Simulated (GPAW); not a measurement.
# WC (Qusongite) (P-6m2) in GPAW: a series of runs, part 2 of 2

GPAW 26.7.0. Earlier steps stand in the parts before.

### Step 3. Relaxation of cell and atoms, PBEsol+D3(BJ)

The input, run.py:

```python
from ase import Atoms
from ase.calculators.mixing import SumCalculator
from ase.filters import FrechetCellFilter
from ase.io import write
from ase.optimize import FIRE
from dftd3.ase import DFTD3
from gpaw import GPAW, PW, setup_paths

setup_paths.insert(0, '.')

atoms = Atoms(['W', 'C'],
              cell=[[2.9065, 0.0, 0.0],
                    [-1.45325, 2.5171028361, 0.0],
                    [0.0, 0.0, 2.8366]],
              scaled_positions=[[0.0, 0.0, 0.0],
                                [0.6666666667, 0.3333333333, 0.5]],
              pbc=True)

calc = GPAW(mode=PW(800),
            xc='PBEsol',
            kpts={'size': (10, 10, 9), 'gamma': True},
            occupations={'name': 'fermi-dirac', 'width': 0.05},
            nbands=19,
            convergence={'density': 1e-05, 'forces': 0.0001},
            maxiter=150,
            txt='gpaw.txt')
atoms.calc = SumCalculator([calc, DFTD3(method='pbesol', damping='d3bj')])
opt = FIRE(FrechetCellFilter(atoms), trajectory='relax.traj', logfile='-')
done = opt.run(fmax=0.02, steps=100)
calc.write('gs.gpw')
write('result.traj', atoms)
print('Converged:', done)
print('Cell:', atoms.cell.cellpar().round(4))
print('Volume:', round(atoms.get_volume(), 4))
print(atoms.get_scaled_positions().round(5))
```

Potentials or basis: PAW data sets generated in the run's folder for this functional, pw.

Launch:

```console
$ gpaw-setup -f PBEsol C W
$ OMP_NUM_THREADS=1 python run.py
```

It converged, with:

| Item | Value |
| --- | --- |
| Free energy | -23.4782 eV |
| Relaxed volume | 10.10 Å³/atom |
| Relaxed cell | a = 2.880 Å, b = 2.880 Å, c = 2.811 Å, α = 90.00°, β = 90.00°, γ = 120.00° |
| Space group after relaxing (to 0.05 Å) | P-6m2 (No. 187) |
| Energy gained by relaxing | 9.3 meV/atom |
| Ionic steps | 8 |
| Pressure after relaxing | -0.1 GPa |
| Band gap on the k mesh | none (metal or under the smearing width) |
| Dispersion energy per atom | -0.461 eV |

Stress tensor (GPa, compression positive):
```
-0.15  0.00  0.00
 0.00 -0.15  0.00
 0.00  0.00  0.01
```

The path:
| step | energy change (eV) | largest force (eV/Å) | pressure (GPa) | volume (Å³) |
| --- | --- | --- | --- | --- |
| 1 | 0.0000 | 0.0000 | -10.99 | 20.75 |
| 2 | -0.0120 | 0.0000 | -6.79 | 20.53 |
| 3 | -0.0186 | 0.0000 | 0.39 | 20.18 |
| 4 | -0.0186 | 0.0000 | 0.35 | 20.18 |
| 5 | -0.0186 | 0.0000 | 0.26 | 20.19 |
| 6 | -0.0186 | 0.0000 | 0.15 | 20.19 |
| 7 | -0.0187 | 0.0000 | 0.02 | 20.20 |
| 8 | -0.0187 | 0.0000 | -0.10 | 20.20 |

Final structure:
```cif
data_structure
_symmetry_space_group_name_H-M 'P 1'
_symmetry_Int_Tables_number 1
_cell_length_a 2.8805
_cell_length_b 2.8805
_cell_length_c 2.8115
_cell_angle_alpha 90.000
_cell_angle_beta 90.000
_cell_angle_gamma 120.000
_cell_volume 20.20
loop_
_atom_site_label
_atom_site_type_symbol
_atom_site_fract_x
_atom_site_fract_y
_atom_site_fract_z
_atom_site_occupancy
W1 W 0.00000 0.00000 0.00000 1
C1 C 0.66667 0.33333 0.50000 1
```

Levels at points of the mesh, in eV from the Fermi level:
| k point | band 7 | band 8 | band 9 | band 10 | band 11 | band 12 |
| --- | --- | --- | --- | --- | --- | --- |
| (0.00, 0.00, 0.00) | -3.42 | -3.42 | 0.13 | 3.36 | 3.36 | 5.82 |
| (0.50, 0.50, 0.00) | -3.71 | -3.69 | -0.44 | 2.43 | 4.72 | 5.10 |

Caveat: the real-space grid changes only in steps as the cell moves; pairwise dispersion overbinds metals, which lowers pressure and volume.

### Step 4. Relaxation of cell and atoms, RPBE+D4, target pressure 2 GPa, at which the enthalpy is minimised

The input, run.py:

```python
from ase.calculators.mixing import SumCalculator
from ase.filters import FrechetCellFilter
from ase.io import read, write
from ase.optimize import BFGS
from ase.units import GPa
from dftd4.ase import DFTD4
from gpaw import GPAW, PW

atoms = read('WC.xyz')

calc = GPAW(mode=PW(800),
            xc='RPBE',
            kpts={'size': (10, 10, 9), 'gamma': True},
            occupations={'name': 'fermi-dirac', 'width': 0.05},
            nbands=19,
            convergence={'density': 1e-05, 'forces': 0.0001},
            maxiter=150,
            txt='gpaw.txt')
atoms.calc = SumCalculator([calc, DFTD4(method='rpbe')])
opt = BFGS(FrechetCellFilter(atoms, scalar_pressure=2 * GPa), trajectory='relax.traj', logfile='-')
done = opt.run(fmax=0.02, steps=60)
calc.write('gs.gpw')
write('result.traj', atoms)
print('Converged:', done)
print('Cell:', atoms.cell.cellpar().round(4))
print('Volume:', round(atoms.get_volume(), 4))
print(atoms.get_scaled_positions().round(5))
```

The input, WC.xyz:

```xyz
2
Lattice="2.9065000000 0.0000000000 0.0000000000 -1.4532500000 2.5171028361 0.0000000000 0.0000000000 0.0000000000 2.8366000000" Properties=species:S:1:pos:R:3 pbc="T T T"
W      0.0000000000      0.0000000000      0.0000000000
C      1.4532500001      0.8390342786      1.4183000000
```

Potentials or basis: the program's PAW data sets (release 1.2.1) made for this functional, pw.

Launch:

```console
$ OMP_NUM_THREADS=1 python run.py
```

The run converged. Its results:

```
Free energy                                            : -21.9325 eV
Relaxed volume                                         : 10.23 Å³/atom
Relaxed cell                                           : a = 2.891 Å, b = 2.891 Å, c = 2.828 Å, α = 90.00°, β = 90.00°, γ = 120.00°
Space group after relaxing (to 0.05 Å)                 : P-6m2 (No. 187)
Energy change on relaxing (the enthalpy is what falls) : -0.6 meV/atom
Ionic steps                                            : 5
Pressure after relaxing                                : 2.0 GPa
Band gap on the k mesh                                 : none (metal or under the smearing width)
Dispersion energy per atom                             : -0.948 eV
```

The path:
```tsv
step	energy change (eV)	largest force (eV/Å)	pressure (GPa)	volume (Å³)
1	0.0000	0.0000	-3.55	20.75
2	-0.0018	0.0000	-0.49	20.59
3	-0.0011	0.0000	2.07	20.46
4	-0.0011	0.0000	2.05	20.46
5	-0.0012	0.0000	2.00	20.46
```

Final structure:
```cif
data_structure
_symmetry_space_group_name_H-M 'P 1'
_symmetry_Int_Tables_number 1
_cell_length_a 2.8907
_cell_length_b 2.8907
_cell_length_c 2.8280
_cell_angle_alpha 90.000
_cell_angle_beta 90.000
_cell_angle_gamma 120.000
_cell_volume 20.46
loop_
_atom_site_label
_atom_site_type_symbol
_atom_site_fract_x
_atom_site_fract_y
_atom_site_fract_z
_atom_site_occupancy
W1 W 0.00000 0.00000 0.00000 1
C1 C 0.66667 0.33333 0.50000 1
```

Levels at points of the mesh, in eV from the Fermi level:
```
           k point  band 7  band 8  band 9  band 10  band 11  band 12
(0.00, 0.00, 0.00)   -3.37   -3.37    0.07     3.30     3.30     5.71
(0.50, 0.00, 0.00)   -3.69   -3.63   -0.46     2.38     4.63     5.01
(0.50, 0.50, 0.00)   -3.69   -3.63   -0.46     2.38     4.63     5.01
```

Caveat: the real-space grid changes only in steps as the cell moves; pairwise dispersion overbinds metals, which lowers pressure and volume. The run has no spin-orbit coupling, so splittings on W are missing.

### Step 5. Relaxation of cell and atoms, revPBE+D3(BJ), target pressure 5 GPa, at which the enthalpy is minimised

The input, run.py:

```python
from ase.calculators.mixing import SumCalculator
from ase.filters import FrechetCellFilter
from ase.io import read, write
from ase.optimize import LBFGS
from ase.units import GPa
from dftd3.ase import DFTD3
from gpaw import GPAW, PW

atoms = read('POSCAR')

calc = GPAW(mode=PW(800),
            xc='revPBE',
            kpts={'size': (10, 10, 9), 'gamma': True},
            occupations={'name': 'fermi-dirac', 'width': 0.05},
            nbands=19,
            convergence={'density': 1e-05, 'forces': 0.0001},
            maxiter=150,
            txt='gpaw.txt')
atoms.calc = SumCalculator([calc, DFTD3(method='revpbe', damping='d3bj')])
opt = LBFGS(FrechetCellFilter(atoms, scalar_pressure=5 * GPa), trajectory='relax.traj', logfile='-')
done = opt.run(fmax=0.02, steps=100)
calc.write('gs.gpw')
write('result.traj', atoms)
print('Converged:', done)
print('Cell:', atoms.cell.cellpar().round(4))
print('Volume:', round(atoms.get_volume(), 4))
print(atoms.get_scaled_positions().round(5))
```

The input, POSCAR:

```
WC
1.0
    2.9065000000      0.0000000000      0.0000000000
   -1.4532500000      2.5171028361      0.0000000000
    0.0000000000      0.0000000000      2.8366000000
W C
1 1
Direct
    0.0000000000      0.0000000000      0.0000000000
    0.6666666667      0.3333333333      0.5000000000
```

Launch:

```console
$ OMP_NUM_THREADS=1 python run.py
```

The run converged. Its results:

| Property | Result |
| --- | --- |
| Free energy | -21.9761 eV |
| Relaxed volume | 10.13 Å³/atom |
| Relaxed cell | a = 2.881 Å, b = 2.881 Å, c = 2.818 Å, α = 90.00°, β = 90.00°, γ = 120.00° |
| Space group after relaxing (to 0.05 Å) | P-6m2 (No. 187) |
| Energy change on relaxing (the enthalpy is what falls) | +0.4 meV/atom |
| Ionic steps | 5 |
| Pressure after relaxing | 5.0 GPa |
| Band gap on the k mesh | none (metal or under the smearing width) |
| Dispersion energy per atom | -0.884 eV |

Step by step:
| step | energy change (eV) | largest force (eV/Å) | pressure (GPa) | volume (Å³) |
| --- | --- | --- | --- | --- |
| 1 | 0.0000 | 0.0000 | -4.74 | 20.75 |
| 2 | -0.0032 | 0.0000 | 0.69 | 20.47 |
| 3 | 0.0009 | 0.0000 | 5.12 | 20.26 |
| 4 | 0.0007 | 0.0000 | 5.03 | 20.26 |
| 5 | 0.0007 | 0.0000 | 4.99 | 20.26 |

Final structure:
```
CELL_PARAMETERS angstrom
2.88129 0.00000 0.00000
-1.44064 2.49527 0.00000
0.00000 0.00000 2.81825
ATOMIC_POSITIONS crystal
W 0.00000 0.00000 0.00000
C 0.66667 0.33333 0.50000
```

Levels at points of the mesh, in eV from the Fermi level:
| k point | band 5 | band 6 | band 7 | band 8 | band 9 | band 10 | band 11 | band 12 | band 13 | band 14 |
| --- | --- | --- | --- | --- | --- | --- | --- | --- | --- | --- |
| (0.00, 0.00, 0.00) | -14.63 | -4.44 | -3.41 | -3.41 | 0.07 | 3.35 | 3.35 | 5.77 | 5.77 | 6.58 |
| (0.50, 0.50, 0.00) | -11.23 | -7.13 | -3.73 | -3.67 | -0.46 | 2.41 | 4.70 | 5.08 | 7.02 | 9.86 |

Caveat: the real-space grid changes only in steps as the cell moves; pairwise dispersion overbinds metals, which lowers pressure and volume. The run has no spin-orbit coupling, so splittings on W are missing.

### Step 6. The runs side by side

| level | potentials or basis | cell | optimizer | max steps | target pressure | gap on the mesh (eV) | pressure (GPa) | relaxed volume (Å³/atom) |
| --- | --- | --- | --- | --- | --- | --- | --- | --- |
| PBE+D4 | GPAW PAW data sets (gpaw-data 1.2.1), pw | relaxed | BFGS | 40 | - | none | 0.0 | 10.33 |
| PBEsol+D3(BJ) | PAW data sets generated in the run's folder for this functional, pw | relaxed | FIRE | 100 | - | none | -0.1 | 10.10 |
| RPBE+D4 | the program's PAW data sets (release 1.2.1) made for this functional, pw | relaxed to 2 GPa | BFGS | 60 | 2 GPa | none | 2.0 | - |
| revPBE+D3(BJ) | the program's PAW data sets (release 1.2.1) made for this functional, pw | relaxed to 5 GPa | LBFGS | 100 | 5 GPa | none | 5.0 | - |

Alike in all rows: task relaxation of cell and atoms; no spin polarisation; k mesh 10 × 10 × 9; cutoff (eV) 800; smearing fermi-dirac 0.05 eV.

Caveats: the real-space grid changes only in steps as the cell moves; pairwise dispersion overbinds metals, which lowers pressure and volume.

Total energies depend on the potentials used, so only differences within one code and one set of settings carry meaning.
